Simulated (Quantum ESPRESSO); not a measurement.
Write the native input for Quantum ESPRESSO 7.5 that does the following.

| Quantity | Value |
| --- | --- |
| Task | single point |
| Functional | PBE |
| Potentials or basis | SSSP 1.3 efficiency PBE |
| Cutoff | 748 eV |
| Density cutoff | 5987 eV |
| k mesh | 11 × 11 × 6 |
| Occupations | fermi-dirac, width 0.05 eV |
| Spin | collinear spin, ferromagnetic start |
| Starting moments | [1.0, 0.0, 0.0] μB |
| Mixing beta | 0.3 |
| Most SCF iterations | 120 |
| SCF threshold | 6e-10 Ry |

Crystal: NiO2.

```
CELL_PARAMETERS angstrom
2.79878 0.00000 0.00000
-1.39939 2.42382 0.00000
0.00000 0.00000 4.61827
ATOMIC_POSITIONS crystal
Ni 0.00000 0.00000 0.50000
O 0.33333 0.66667 0.29396
O 0.66667 0.33333 0.70604
```

The cell comes from a database or a generator and needn't be the stable form of this composition.

These files were run (other wordings do the same):

pw.in

```
&CONTROL
  calculation = 'scf'
  prefix = 'pwscf'
  outdir = './tmp'
  pseudo_dir = './pseudo'
  tprnfor = .true.
  tstress = .true.
  disk_io = 'nowf'
/
&SYSTEM
  ibrav = 0
  nat = 3
  ntyp = 2
  ecutwfc = 55
  ecutrho = 440
  nbnd = 25
  occupations = 'smearing'
  smearing = 'fd'
  degauss = 0.00367493
  nspin = 2
  starting_magnetization(1) = 0.0556
  starting_magnetization(2) = 0
/
&ELECTRONS
  conv_thr = 6d-10
  electron_maxstep = 120
  mixing_beta = 0.3
/
ATOMIC_SPECIES
Ni    58.6934 ni_pbe_v1.4.uspp.F.UPF
O     15.9990 O.pbe-n-kjpaw_psl.0.1.UPF
CELL_PARAMETERS angstrom
   2.7987818650    0.0000000000    0.0000000000
  -1.3993909325    2.4238161948    0.0000000000
   0.0000000000    0.0000000000    4.6182730000
ATOMIC_POSITIONS crystal
Ni     0.0000000000    0.0000000000    0.5000000000
O      0.3333333333    0.6666666667    0.2939610000
O      0.6666666667    0.3333333333    0.7060390000
K_POINTS automatic
11 11 6 0 0 0
```

Potentials or basis: SSSP 1.3 efficiency PBE.

Run with:

```sh
$ OMP_NUM_THREADS=2 pw.x -in pw.in > pw.out
```

Results of the run:

| Item | Value |
| --- | --- |
| Pressure | 3.0 GPa |
| Largest force | 0.014 eV/Å |
| Band gap on the k mesh | 0.98 eV, indirect (least direct gap 1.23 eV) |
| Net moment | 0.00 μB per cell |
| Absolute moment | 0.00 μB per cell |
| Valence electrons inside the program's atomic spheres | Ni 15.08; O 5.10 |

Caveat: an odd mesh through Γ misses points on the zone boundary, where band edges often lie.

Wall time 3.2 min on 2 threads of Intel(R) Xeon(R) Platinum 8375C CPU @ 2.90GHz (Ice Lake), on a shared host, peak memory 0.27 GiB.
